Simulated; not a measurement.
## Pb on a Ga site in GaN, calculated

Computed with a plane-wave PAW code (scalar-relativistic, PAW set soft_2): PBEsol, collinear spin where a state has unpaired electrons to hold, 420 eV cutoff, k-mesh 2×2×2 shifted by half a step.

The relaxed host crystal (Kohn–Sham gap 1.88 eV over the whole zone):

```xyz
4
Lattice="3.1828 0.0000 0.0000 -1.5914 2.7564 0.0000 0.0000 0.0000 5.1852" Properties=species:S:1:pos:R:3 pbc="T T T"
Ga    1.5914    0.9188    2.5883
Ga    0.0000    1.8376    5.1809
N     1.5914    0.9188    4.5413
N     0.0000    1.8376    1.9487
```

Supercell of 36 atoms, rows of the matrix [[2,1,-1],[-1,-2,-1],[-1,1,-1]] times the cell vectors; Pb on a Ga site at (0.667, 0.333, 0.499) in fractions of the cell above. Atoms are relaxed at the host's cell; charged cells sit in a uniform background.

Distances from the Pb atom (Å), by shell of the perfect crystal:

```
shell  perfect crystal             charge 0            charge -1
  4 N             1.95  2.22 (2.21 to 2.25)  2.34 (2.28 to 2.55)
12 Ga             3.18  3.23 (3.21 to 3.28)  3.23 (3.15 to 3.40)
  1 N             3.23                 3.27                 3.44
```

The largest move of an atom from its ideal place is 0.3 Å at charge 0, 0.8 Å at charge -1, so the cell at charge -1 rearranged and didn't merely relax.

```
charge  moment of the cell (μB)  moment on Pb (μB)  gap of the cell on the mesh (eV)                                carriers
     0                     1.00               0.09                              0.23  in a band of the host or near its edge
    -1                     0.00               0.00                              1.65                       none in the bands
```

On this mesh the host's own supercell has a gap of 3.24 eV.

At charge 0 a carrier lies in a band of the host or at its edge (levels aligned by the semicore states), so it isn't shown to be bound to the defect (semilocal functionals spread carriers too far and can miss a bound one), and no level is taken from that state.

No formation energy is given, since the neutral cell holds a carrier in a band.

Caveats: at charge 0: moments loosely converged; semilocal functionals make gaps too small, which shifts levels too; small supercell, so energies and levels can be off by tenths of an eV; the atoms kept the symmetry of the start, so a distorted state could lie lower.

Run times: 6 of the runs behind this took 1.7 s to 3.3 min of wall time each (median 11 s), on 8 threads of Arm Neoverse V1. Among them: PBEsol cell relaxation (4 atoms), 3.4 s; PBEsol single point (36 atoms), 5.3 s; PBEsol phonon run, 17 s; PBEsol relaxation (2 runs, 36 atoms), 46 s to 3.3 min each. Launch command: `dft run input.yaml --threads 8 --pin off --max-ram 16384MiB --backend cpu --events-out ev --progress --plain --runs-dir out`. Each time covers all that its run computed. The machines were shared, and the program was a development build.
